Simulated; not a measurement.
This was printed by a script on the program through its Python package, for a single point from a YAML input of CdHg₂, space group I4/mmm. What did the script look like? Use: PBE, PAW, cutoff 420 eV, 8×8×8 k-points, cold smearing of 0.15 eV.

`cdhg2.yaml`
```yaml
crystal:
  lattice:
    - [-2.052865, 2.052865, 4.492229]
    - [2.052865, -2.052865, 4.492229]
    - [2.052865, 2.052865, -4.492229]
  atoms:
    - { symbol: Cd, position: [0.0, 0.0, 0.0] }
    - { symbol: Hg, position: [0.333281, 0.333281, 0.0] }
    - { symbol: Hg, position: [0.666719, 0.666719, 0.0] }
kpoints:
  mp_grid: { grid: [8, 8, 8] }
hamiltonian:
  xc: pbe
scf:
  occupations: { method: cold, width: 0.15 }
basis:
  ecutwfc: "420 eV"
output:
  stress: true
  eigenvalues: true
```

```console
$ python yaml_run.py
sections: ['crystal', 'kpoints', 'hamiltonian', 'scf', 'basis', 'output']
free energy      -35881.28819 eV
per atom         -11960.42940 eV
SCF iterations   6  (converged: True)
pressure -0.242 GPa
stress tensor, GPa, positive in compression
[[ 0.152  0.     0.   ]
 [ 0.     0.152  0.   ]
 [ 0.     0.    -1.031]]
band  energy (eV)  occupation, at k = [0.0, 0.0, 0.0]
   1    -101.8160    2.0000
   2    -101.8147    2.0000
   3     -89.6150    2.0000
   4     -50.6752    2.0000
   5     -50.6752    2.0000
   6     -50.6657    2.0000
   7     -50.2910    2.0000
   8     -50.2613    2.0000
   9     -50.2458    2.0000
  10     -50.2458    2.0000
  11     -50.2370    2.0000
  12     -50.2370    2.0000
  13       4.2691    2.0000
  14       4.3826    2.0000
  15       4.4039    2.0000
  16       4.4996    2.0000
  17       4.4996    2.0000
  18       4.6986    2.0000
  19       5.8775    2.0000
  20       5.9410    2.0000
  21       6.1253    2.0000
  22       6.1717    2.0000
  23       6.1846    2.0000
  24       6.1846    2.0000
  25       6.3898    2.0000
  26       6.3898    2.0000
  27       6.6147    2.0000
  28       6.8863    2.0000
  29      13.4570    0.0003
  30      14.1261    0.0000
  31      16.3643    0.0000
  32      16.5256    0.0000
  33      17.5064    0.0000
  34      17.5064    0.0000
  35      17.6960    0.0000
  36      17.6960    0.0000
gap on the k mesh: withheld (metal, or smearing too wide to tell)
lowest empty less highest filled band, by band count: -3.111 eV
cutoffs (eV): 420.0 1680.0  FFT grid: [36, 36, 36]
cell volume 75.726 A^3, 16 symmetry operations
```

The script that was run (others could print the same):

`yaml_run.py`
```python
"""Run a YAML input for CdHg2 from Python."""

import json

import dft as az
import numpy as np
import yaml

with open("cdhg2.yaml") as handle:
    tree = yaml.safe_load(handle)
print("sections:", list(tree))
outcome = az.Session.from_dict(tree).plan().execute()
summary = outcome.report

print(f"free energy      {summary['free_energy_ev']:.5f} eV")
print(f"per atom         {summary['free_energy_ev'] / len(outcome.lattice.sites):.5f} eV")
print(f"SCF iterations   {summary['n_iterations']}  (converged: {summary['converged']})")

# pressure is a third of the trace
stress = np.array(summary["stress_gpa"])
print(f"pressure {np.trace(stress) / 3:.3f} GPa")
print("stress tensor, GPa, positive in compression")
print(np.round(stress, 3) + 0.0)

print("band  energy (eV)  occupation, at k =", summary["kpoints_frac"][0])
for band, (e, occ) in enumerate(zip(summary["eigenvalues_ev"][0], summary["occupations"][0]), start=1):
    print(f"{band:4d} {e:12.4f} {occ:9.4f}")

gap = None if "band_edges_ev" not in summary else summary["band_edges_ev"][1] - summary["band_edges_ev"][0]
print("gap on the k mesh:", "withheld (metal, or smearing too wide to tell)" if gap is None else f"{gap:.3f} eV")
print("lowest empty less highest filled band, by band count:", round(summary["gap_by_band_count_ev"], 3), "eV")

keep = ["free_energy_ev", "energy_sigma0_ev", "fermi_energy_ev", "n_iterations", "converged", "magnetization_mub", "n_kpoints"]
with open("cdhg2.json", "w") as handle:
    json.dump({key: summary[key] for key in keep}, handle, indent=1)

used = summary["setup"]
print("cutoffs (eV):", used["ecut_ev"], used["ecutrho_ev"], " FFT grid:", used["fft_dense"])
print("cell volume {:.3f} A^3, {} symmetry operations".format(used["cell_volume_ang3"], used["n_sym_ops"]))
```

Absolute energies stand on the zero of these potentials, so only differences at equal settings mean something. The computed bands are complete only to about 4.6 eV above the Fermi level. The mesh is modest for a metal, so energies can be off by several to tens of meV an atom and pressures by half a GPa or more; differences at equal mesh fare better. A gap by band count of zero or less means overlapping bands, a metal. This cell is a computed structure, which may not be the phase found in nature. Levels are Kohn-Sham eigenvalues on this mesh, without spin-orbit coupling. Finished in 6.5 s on 1 thread of Arm Neoverse V2 (shared host), peak memory 0.47 GiB.

(Lines on the test bed's own set-up are left out of the output.)
